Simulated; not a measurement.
**O-17 NMR of the central transition in CaBi2O4**

Cell: a computed structure from the Materials Project (it need not be an observed phase).

```cif
data_CaBi2O4
_symmetry_space_group_name_H-M 'C2/m'
_symmetry_Int_Tables_number 12
_cell_length_a 14.3006
_cell_length_b 3.5241
_cell_length_c 11.1828
_cell_angle_alpha 90.000
_cell_angle_beta 117.947
_cell_angle_gamma 90.000
loop_
_atom_site_label
_atom_site_type_symbol
_atom_site_symmetry_multiplicity
_atom_site_Wyckoff_symbol
_atom_site_fract_x
_atom_site_fract_y
_atom_site_fract_z
Ca Ca 4 i 0.7068 0.0000 0.2252
Bi3 Bi 4 i 0.3723 0.0000 0.1344
Bi4 Bi 4 i 0.8807 0.0000 0.5651
O7 O 4 i 0.1164 0.0000 0.7356
O8 O 4 i 0.5707 0.0000 0.2911
O11 O 4 i 0.7990 0.0000 0.9187
O12 O 4 i 0.2552 0.0000 0.3969
```

One atom of each set is listed; the run and its k-mesh use a cell of 14 atoms with edges of 7.36, 7.36, 11.18 Å.

The numbers come from a DFT calculation (PBE, plane waves and PAW, scalar-relativistic, 420 eV cutoff, Γ-centred 6×6×2 k-points, Fermi–Dirac smearing 0.02 eV).

O-17 has I = 5/2 and Q = -25.58 mb (Pyykkö 2018); at 9.4 T its Larmor frequency is ν₀ = 54.3 MHz. Only the quadrupole interaction is simulated: positions count from each site's isotropic chemical shift, and J coupling is left out, as are shift anisotropy and dipolar coupling, which fast spinning averages.

Question: Simulate the second-order pattern (fast magic-angle spinning, Gaussian broadening 0.1 kHz) of site O12 (3 Bi at 2.18–2.59 Å, 2 Ca at 2.45 Å).

Answer: The calculation gives C_Q = -3.31 MHz and η = 0.05, so ν_Q = 0.496 MHz and the centre of gravity lies at -22.3 ppm (-1.21 kHz).

| offset (kHz) | height |
| --- | --- |
| -3.132 | 0 |
| -3.007 | 3 |
| -2.881 | 5 |
| -2.755 | 5 |
| -2.630 | 6 |
| -2.504 | 6 |
| -2.378 | 6 |
| -2.253 | 6 |
| -2.127 | 7 |
| -2.001 | 14 |
| -1.876 | 73 |
| -1.750 | 62 |
| -1.624 | 46 |
| -1.499 | 41 |
| -1.373 | 39 |
| -1.247 | 38 |
| -1.122 | 38 |
| -0.996 | 40 |
| -0.871 | 43 |
| -0.745 | 49 |
| -0.619 | 64 |
| -0.494 | 100 |
| -0.368 | 36 |
| -0.242 | 0 |

At O12 V_zz points along its shortest bond, to Bi (within 12°).

Without spin–orbit coupling the gradients at and beside Bi can be off by some per cent, at some sites by more.

Hardware: 1 thread of Arm Neoverse N1 (aarch64; 60 cores open to the job, memory cap 3.0 GiB, no GPU), a shared host with a load of 0.9 a core. Wall time 1.7 min, CPU time 1.7 min, peak memory 0.73 GiB.
